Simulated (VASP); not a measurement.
The system is LaCuSb2.

```
CELL_PARAMETERS angstrom
4.39655 0.00000 0.00000
0.00000 4.39655 0.00000
0.00000 0.00000 10.37949
ATOMIC_POSITIONS crystal
La 0.00000 0.50000 0.75071
La 0.50000 0.00000 0.24929
Cu 0.50000 0.50000 0.50000
Cu 0.00000 0.00000 0.50000
Sb 0.50000 0.50000 0.00000
Sb 0.00000 0.00000 0.00000
Sb 0.00000 0.50000 0.35664
Sb 0.50000 0.00000 0.64336
```

The cell is a database's computed one.

- Program: VASP 6.6.1
- Task: relaxation of cell and atoms
- Functional: PBEsol
- Potentials or basis: VASP PAW PBE potentials, release 64 (La, Cu, Sb)
- Cutoff: 600 eV
- k mesh: 8 × 8 × 4
- Occupations: methfessel-paxton, width 0.1 eV
- Spin: no spin polarisation

At the start: pressure -2.8 GPa; volume 25.08 Å³/atom.

Task: How do energy, volume and symmetry change on relaxing?

Result: Over 17 steps the energy falls by 11.3 meV/atom and the volume is 24.04 Å³/atom (-4.1 %); space group P4/nmm (No. 129, to 0.05 Å).

The path:
| step | energy change (eV) | largest force (eV/Å) | pressure (GPa) | volume (Å³) |
| --- | --- | --- | --- | --- |
| 1 | 0.0000 | 0.2429 | -2.79 | 200.63 |
| 2 | -0.0458 | 0.3888 | 2.19 | 188.23 |
| 3 | -0.0742 | 0.2972 | 0.12 | 192.80 |
| 4 | -0.0834 | 0.1924 | 0.06 | 192.67 |
| 5 | -0.0891 | 0.0294 | 0.01 | 192.47 |
| 6 | -0.0902 | 0.0129 | -0.04 | 192.53 |
| 7 | -0.0906 | 0.0244 | -0.12 | 192.59 |
| 8 | -0.0906 | 0.0161 | -0.17 | 192.58 |
| 9 | -0.0903 | 0.0240 | 0.27 | 191.60 |
| 10 | -0.0907 | 0.0209 | 0.01 | 192.20 |
| 11 | -0.0907 | 0.0210 | 0.02 | 192.22 |
| 12 | -0.0907 | 0.0194 | -0.07 | 192.40 |
| 13 | -0.0907 | 0.0201 | 0.00 | 192.26 |
| 14 | -0.0907 | 0.0194 | 0.05 | 192.25 |
| 15 | -0.0907 | 0.0114 | -0.12 | 192.50 |
| 16 | -0.0907 | 0.0178 | -0.03 | 192.32 |
| 17 | -0.0908 | 0.0069 | 0.00 | 192.31 |

Final structure:
```cif
data_structure
_symmetry_space_group_name_H-M 'P 1'
_symmetry_Int_Tables_number 1
_cell_length_a 4.3394
_cell_length_b 4.3394
_cell_length_c 10.2128
_cell_angle_alpha 90.000
_cell_angle_beta 90.000
_cell_angle_gamma 90.000
_cell_volume 192.31
loop_
_atom_site_label
_atom_site_type_symbol
_atom_site_fract_x
_atom_site_fract_y
_atom_site_fract_z
_atom_site_occupancy
La1 La 0.00000 0.50000 0.74764 1
La2 La 0.50000 0.00000 0.25236 1
Cu1 Cu 0.50000 0.50000 0.50000 1
Cu2 Cu 0.00000 0.00000 0.50000 1
Sb1 Sb 0.50000 0.50000 0.00000 1
Sb2 Sb 0.00000 0.00000 0.00000 1
Sb3 Sb 0.00000 0.50000 0.35209 1
Sb4 Sb 0.50000 0.00000 0.64791 1
```

Caveat: the PAW data sets were made with another functional, which shifts forces and pressure a little.

The PBEsol cell relaxation behind this (8 atoms in its input) took 22 min on 2 MPI ranks of Intel Xeon 6975P-C (Granite Rapids). The command was `mpirun -np 2 vasp_std > vasp.out`. The host was shared, so the time is rough.
